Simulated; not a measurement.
BN: the effect of functional

Crystal: BN.

```
N B
1.0
     2.55394    0.00000    0.00000
    -1.27697    2.21178    0.00000
     0.00000    0.00000    4.22685
N B
2 2
Cartesian
  0.0000 1.4745 0.5295
  1.2770 0.7373 2.6430
  0.0000 1.4745 2.1123
  1.2770 0.7373 4.2257
```

Measurements of this composition are mostly on another form, of space group No. 194.

Alike in all runs:

| Quantity | Value |
| --- | --- |
| Program | unnamed code |
| Task | band structure |
| Potentials or basis | all-electron LAPW, scalar-relativistic |
| Basis error allowed | 0.002 eV/atom |
| k mesh | 12 × 12 × 6 |
| Occupations | fermi-dirac, width 0.05 eV |
| Spin | no spin polarisation |

```csv
functional,cutoff,gap on the mesh (eV),pressure (GPa)
PBE,409 eV (chosen from the basis error),5.20,0.0
LDA,411 eV (chosen from the basis error),?,?
PBEsol,409 eV (chosen from the basis error),4.98,-5.9
r2SCAN,409 eV (chosen from the basis error),5.74,-4.7
```

**Question.** What does the run with functional LDA give?

**Answer.** gap on the mesh 4.98 eV; pressure -13.6 GPa.

Wall time of the runs with 4 atoms in the input: LDA band structure, 14 s; PBE band structure, 14 s; PBEsol band structure, 14 s; r2SCAN band structure, 15 s. They ran on 2 threads of Arm Neoverse V1. Each time covers all that its run computed. The hosts were shared with other jobs. The program was a development build.
